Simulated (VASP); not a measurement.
**SnAu (Yuanjiangite) under changes of volume**

One of the cells (22.654 Å³/atom); the others are scaled copies at fixed shape and fractional positions:

```
Au Sn
1.0
     4.34257    0.00000    0.00000
    -2.17129    3.76078    0.00000
     0.00000    0.00000    5.54850
Au Sn
2 2
Direct
  0.00000 0.00000 0.50000
  0.00000 0.00000 0.00000
  0.66667 0.33333 0.75000
  0.33333 0.66667 0.25000
```

```yaml
Program: VASP 6.6.1
Functional: PBEsol
Potentials_or_basis: VASP PAW PBE potentials, release 64 (Au, Sn_d)
Cutoff: 520 eV
k_mesh: 7 × 7 × 5
Occupations: fermi-dirac, width 0.05 eV
Spin: no spin polarisation
```

```csv
volume (Å³/atom),energy over the lowest point (meV/atom),pressure (GPa)
20.877,?,?
21.321,20.72,5.7
21.765,8.20,3.4
22.654,0.00,-0.3
23.098,2.84,-1.9
23.542,9.56,-3.2
```

Problem. What does the run at 20.877 Å³/atom give?

Solution. Energy over the lowest point 40.14 meV/atom; pressure 8.4 GPa.

Worked out: A Birch-Murnaghan fit of order 3 (a polynomial in V^(-2/3)) to the other rows has its minimum at 22.58 Å³/atom with B0 = V·E''(V) = 83 GPa and B' = 6.2 at fixed shape and positions, which overstates the stiffness. It gives 39.96 meV/atom at 20.877 Å³/atom, against the run's 40.14, and -dE/dV = 8.3 GPa, against 8.4.

Energies are extrapolated to zero smearing.

Caveats: the PAW data sets were made with another functional, which shifts forces and pressure a little.

Run times: 6 timed runs behind this (PBEsol equation of state; inputs of 4 atoms) took 22 to 29 s of wall time each (median 24 s), on one MPI rank of Intel Xeon 6975P-C (Granite Rapids). Launch command: `mpirun -np 1 vasp_std > vasp.out`. The hosts were shared with other jobs, which can slow a run.
